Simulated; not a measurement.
Which way does CdS + MgSe ⇌ CdSe + MgS run?

Plane-wave DFT with scalar-relativistic PAW potentials, cutoff 420 eV, Γ-centred meshes chosen by cell and gap, Gaussian smearing with energies taken to zero width. Every cell was relaxed (cell and atoms) in a run of its own, within the symmetry of its start. Functional: PBE.

Total energies hold large constants for each element; a whole number of eV per atom of each element is taken off below, which cancels in a balanced reaction.

| compound | lowest structure computed | structures tried | V (Å³/atom) | gap on mesh (eV) | E (eV per formula unit, common shift removed) |
| --- | --- | --- | --- | --- | --- |
| CdS | P6_3mc | 8 | 26.05 | 1.11 | -1.8301 |
| MgSe | P6_3mc | 5 | 26.92 | 2.56 | -2.4025 |
| CdSe | F-43m | 5 | 29.75 | 0.49 | -1.7968 |
| MgS | Fm-3m | 3 | 17.88 | 2.76 | -2.7488 |

Task: Work out the reaction energy at 0 K.

Result: ΔE = E(CdSe) + E(MgS) − E(CdS) − E(MgSe) = -0.313 eV, or -30 kJ per mole of reaction (-78 meV/atom). The right side is lower: Cd takes Se and Mg takes S. All four are computed as solids; where they are solids at ordinary conditions entropy changes little. A lower structure that wasn't tried would shift the value, and mixed crystals may lie lower than either side. This functional puts MgSe lowest in P6_3mc, which isn't its usual phase at room temperature. This functional puts CdSe lowest in F-43m, which isn't its usual phase at room temperature.

Timing: 4 timed runs behind this (PBE cell relaxation; inputs of 2 to 4 atoms) took 1.4 to 31 s of wall time each, on 1 to 4 threads of various Arm Neoverse and Intel Xeon processors. Launch command of the longest: `dft run input.yaml --threads 1 --pin off --max-ram 2560MiB --backend cpu --events-out ev --progress --plain --runs-dir out`. The hosts were shared, so the times are rough. The program was a development build.
